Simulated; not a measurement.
Fe4C:

```xyz
5
Lattice="-3.0448 3.0448 1.2355 3.0448 -3.0448 1.2355 3.0448 3.0448 -1.2355" Properties=species:S:1:pos:R:3 pbc="T T T"
Fe    1.6040    0.4524    1.2355
Fe    1.4408    2.5925    0.0000
Fe   -0.4524    1.6040    1.2355
Fe    3.4972    1.4408    0.0000
C     0.0000    0.0000    0.0000
```

The cell comes from a database or a generator and needn't be the stable form of this composition.

Alike in all runs: program unnamed; functional PBE; potentials or basis built-in PAW; cutoff 420 eV (not typed: the program's choice for these potentials); k mesh 10 × 10 × 10; occupations fermi-dirac, width 0.05 eV.

Question: Only the start or the spin constraint differs. Which run ends lowest in energy?
A. collinear spin, ferromagnetic start of up to 3 μB; fixed moment 12
B. collinear spin, ferromagnetic start of up to 2.25 μB; fixed moment 9
C. collinear spin, ferromagnetic start of up to 0.75 μB; fixed moment 3
D. collinear spin, ferromagnetic start of up to 1.5 μB; fixed moment 6
E. collinear spin, program default start; fixed moment 0
F. collinear spin, ferromagnetic start of up to 3.75 μB; fixed moment 15

Answer: E.

```csv
start,free energy over the lowest (meV/atom),net moment (μB),site or absolute moments (μB),gap
"collinear spin, program default start; fixed moment 0",0.0,0.00,-,-
"collinear spin, ferromagnetic start of up to 3.75 μB; fixed moment 15",1728.2,15.00,Fe +3.16; C +0.73,-
"collinear spin, ferromagnetic start of up to 3 μB; fixed moment 12",648.1,12.00,Fe +2.75; C +0.14,-
"collinear spin, ferromagnetic start of up to 0.75 μB; fixed moment 3",24.7,3.00,Fe +0.75; C -0.08,-
"collinear spin, ferromagnetic start of up to 2.25 μB; fixed moment 9",212.2,9.00,Fe +2.19; C -0.14,-
"collinear spin, ferromagnetic start of up to 1.5 μB; fixed moment 6",86.9,6.00,Fe +1.50; C -0.15,-
"collinear spin, ferromagnetic start of up to 6 μB; fixed moment 24",9707.1,24.00,Fe +4.27; C +1.60,-
"collinear spin, ferromagnetic start of up to 4.5 μB; fixed moment 18",3518.0,18.00,Fe +3.54; C +1.22,-
```

All polarised runs hold their moment fixed, so the table maps the energy against it. A still lower state may exist.

Caveats: the total moment is fixed, so each spin has its own Fermi level; forces of over 1 eV/Å show positions far from the minimum, so gaps and moduli don't describe the material at rest (some runs).

Run times: 8 timed runs behind this (PBE single point; inputs of 5 atoms) took 8.1 to 28 s of wall time each (median 20 s), on 2 threads of Arm Neoverse V2. Launch command: `dft run input.yaml --threads 2 --pin off --max-ram 5632MiB --backend cpu --events-out ev --progress --plain --runs-dir out`. The hosts were shared, so the times are rough. The program was a development build.
